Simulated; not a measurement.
A sound run on MnPt (P4/mmm), start Mn1↑ Mn2↓ (DFT, PBE, all-electron PAW with datasets made for the crystal, scalar-relativistic):

```yaml
crystal:
  lattice:
    - [2.83, -2.83, 0.0]
    - [2.83, 2.83, 0.0]
    - [2.83, 0.0, 3.66]
  atoms:
    - { symbol: Mn, position: [0.0, 0.0, 0.0], spin: 4.0 }
    - { symbol: Mn, position: [0.5, 0.5, 0.0], spin: -4.0 }
    - { symbol: Pt, position: [0.75, 0.25, 0.5] }
    - { symbol: Pt, position: [0.25, 0.75, 0.5] }
magnetization:
  spin_polarized: true
kpoints:
  mp_grid: { grid: [9, 9, 9] }
scf:
  occupations: { method: fermi_dirac, width: 0.05 }
  lower_state_search: "off"
hamiltonian:
  xc: pbe
  pseudopotentials: { kind: all_electron, datasets: crystal }
output:
  forces: true
  stress: true
  eigenvalues: true
```

It converged in 17 iterations. Site moments (μB): Mn1 3.64, Mn2 -3.64, Pt3 0.00, Pt4 0.00. Cell moment 0.00 μB. Pressure -0.03 GPa.

A copy of this input with one fault was run (output keys and an iteration cap apart), and the program printed:

```
Error: YAML parse error: error: line 2 column 3: unknown field `lattices`, expected one of checkpoint, saddle_side, structure_sha256, lattice, periodic, space_group, setting, atoms, reduce_to_primitive, conventional_axes, supercell, defects, symmetry, host
 --> <input>:2:3
  |
1 | crystal:
2 |   lattices: [[2.83, -2.83, 0.0], [2.83, 2.83, 0.0], [2.83, 0.0, 3.6…
  |   ^ unknown field `lattices`, expected one of checkpoint, saddle_side, structure_sha256, lattice, periodic, space_group, setting, atoms, reduce_to_primitive, conventional_axes, supercell, defects, symmetry, host
3 |   atoms:
4 |     - { symbol: Mn, position: [0.0, 0.0, 0.0], spin: 4.0 }
  |
```

Question: What kind of fault is it?

Answer: It is a misspelt key:
```diff
-  lattice:
-    - [2.83, -2.83, 0.0]
-    - [2.83, 2.83, 0.0]
-    - [2.83, 0.0, 3.66]
+  lattices: [[2.83, -2.83, 0.0], [2.83, 2.83, 0.0], [2.83, 0.0, 3.66]]
+  max_iter: 80
```
